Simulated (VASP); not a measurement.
# Find the fault: BP, RPA pressure from two volumes

BP, F-43m (no. 216), 2 atoms in the cell. PBE, RPA total energies; PAW potentials P_GW, B_GW (PBE set).

VASP stops with «internal error in KPOINTS_TRANS_Q: G vector not found 4 -3 -3 -8 -5».

The input:

INCAR.step1:
```
ISMEAR = 0
SIGMA = 0.05
EDIFF = 1E-8
PREC = Accurate
LASPH = True
LREAL = False
LCHARG = False
ENCUT = 350
GGA = PE
LWAVE = True
ALGO = Normal
KPAR = 8
```

INCAR.step2:
```
ISMEAR = 0
SIGMA = 0.05
EDIFF = 1E-8
PREC = Accurate
LASPH = True
LREAL = False
LCHARG = False
ENCUT = 350
GGA = PE
ALGO = Eigenval
NELM = 1
LWAVE = False
PRECFOCK = Normal
LHFCALC = True
AEXX = 1.0
ALDAC = 0.0
AGGAC = 0.0
HFRCUT = -1
KPAR = 8
```

INCAR.step3:
```
ISMEAR = 0
SIGMA = 0.05
EDIFF = 1E-8
PREC = Accurate
LASPH = True
LREAL = False
LCHARG = False
ENCUT = 350
GGA = PE
ALGO = ACFDT
NOMEGA = 12
LWAVE = False
PRECFOCK = Normal
LOPTICS = True
ENCUTGW = 1000
```

KPOINTS.step1:
```
Automatic mesh
0
Gamma
  6 6 6
  0 0 0
```

KPOINTS.step3:
```
Automatic mesh
0
Gamma
  4 4 4
  0 0 0
```

POSCAR:
```
BP
1.0
    0.0000000000      2.2460792410      2.2460792410
    2.2460792410      0.0000000000      2.2460792410
    2.2460792410      2.2460792410      0.0000000000
P B
1 1
Direct
    0.7500000000      0.7500000000      0.7500000000
    0.0000000000      0.0000000000      0.0000000000
```

Commands (each step's output is kept before the next begins):
```
cat potpaw_PBE.64/P_GW/POTCAR potpaw_PBE.64/B_GW/POTCAR > POTCAR
cp INCAR.step1 INCAR
cp KPOINTS.step1 KPOINTS
mpirun -np 8 vasp_std > vasp.out
cp INCAR.step2 INCAR
mpirun -np 8 vasp_std > vasp.out
rm WAVECAR CHG
cp INCAR.step3 INCAR
cp KPOINTS.step3 KPOINTS
mpirun -np 8 vasp_std > vasp.out
```

## Answer

Cause: response cutoff above the orbitals' cutoff.

Changes that mend it:
```
(step 3)
- ENCUTGW = 1000
```

Time and hardware: 3 timed runs behind this (inputs of 2 atoms; 1 unconverged or failed) lasted 63 s to 65 min of wall time each, on 8 MPI ranks of AMD EPYC 7R13 (Zen 3). Among them: PBE relaxation, 65 min. The hosts were shared, so the times are rough.
